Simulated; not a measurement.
# LaRu3Si2: the cost of one run

Program: an electronic-structure code. Level of theory: DFT PBE, scalar-relativistic, plane waves, PAW. These are calculated values, not measurements.

1 further run of the same task is left out (for a known fault of the program).

### 1 The structure to begin with

Symmetry: P6_3/mcm, No. 193, hexagonal system. Conventional cell: a = 5.653 Å, b = 5.653 Å, c = 7.272 Å, α = 90.00°, β = 90.00°, γ = 120.00°. Around La (site symmetry -3m) lie 6 Si at 3.26 Å and 12 Ru at 3.26 to 3.46 Å and 2 La at 3.64 Å. Si (site symmetry 32) has 6 Ru at 2.45 Å and 3 La at 3.26 Å as nearest neighbours. Around Ru (site symmetry m2m) lie 4 Si at 2.45 Å.

Structure file:

```xyz
12
Lattice="5.6528 0.0000 0.0000 -2.8264 4.8955 0.0000 0.0000 0.0000 7.2725" Properties=species:S:1:pos:R:3 pbc="T T T"
La    0.0000    0.0000    0.0000
La    0.0000    0.0000    3.6362
Si    0.0000    3.2637    0.0000
Si    2.8264    1.6318    3.6362
Si    2.8264    1.6318    0.0000
Si    0.0000    3.2637    3.6363
Ru   -0.1152    4.8955    1.8181
Ru    1.3556    2.3480    5.4544
Ru   -1.3556    2.3480    1.8181
Ru    2.9416    0.0000    5.4544
Ru    1.4708    2.5475    1.8181
Ru    4.1820    2.5475    5.4544
```

This cell comes from an earlier session at PBE: 16.771 Å³/atom at 0.00 GPa, on a 6×6×4 mesh.

The changes: atom 10 (Ru) moved 0.12 Å along x; atom 3 (Si) moved 0.2 Å along y; strain e5 = +0.03, atoms carried along; strain e4 = +0.02, atoms carried along; all atoms moved at random (σ = 0.06 Å), cell strained at random (1 %).

### 2 Atom 10 (Ru) moved 0.12 Å along x

Input file input.yaml:

```yaml
crystal:
  lattice:
    - [5.6528313448, 0.0, 0.0]
    - [-2.8264156725, 4.8954955479, 0.0]
    - [0.0, 0.0, 7.272498097]
  atoms:
    - { symbol: La, position: [0.0, 0.0, 0.0] }
    - { symbol: La, position: [0.0, 0.0, 0.5] }
    - { symbol: Si, position: [0.3333333333, 0.6666666667, 0.0] }
    - { symbol: Si, position: [0.6666666667, 0.3333333333, 0.5] }
    - { symbol: Si, position: [0.6666666667, 0.3333333333, 0.0] }
    - { symbol: Si, position: [0.3333333333, 0.6666666667, 0.5] }
    - { symbol: Ru, position: [0.4796221098, 1.0, 0.25] }
    - { symbol: Ru, position: [0.4796221098, 0.4796221098, 0.75] }
    - { symbol: Ru, position: [0.0, 0.4796221098, 0.25] }
    - { symbol: Ru, position: [0.5416061903, 0.0, 0.75] }
    - { symbol: Ru, position: [0.5203778902, 0.5203778902, 0.25] }
    - { symbol: Ru, position: [1.0, 0.5203778902, 0.75] }
basis:
  ecutwfc: 420
  ecutrho_ratio: 4
kpoints:
  mp_grid: { grid: [6, 6, 4] }
hamiltonian:
  xc: pbe
scf:
  occupations: { method: gaussian, width: 0.05 }
output:
  forces: true
  stress: true
  eigenvalues: true
  write_density: true
  write_potential: true
  elf: true
  volumetric_format: npy
```

Started as:

```
dft run input.yaml --threads 4 --pin off --max-ram 8192MiB --backend cpu --events-out ev --progress --plain --runs-dir out
```

What time and memory should one allow on 4 threads of AMD EPYC 7R43 (Zen 3), shared host?

About 27 s, with a peak of 0.94 GiB.
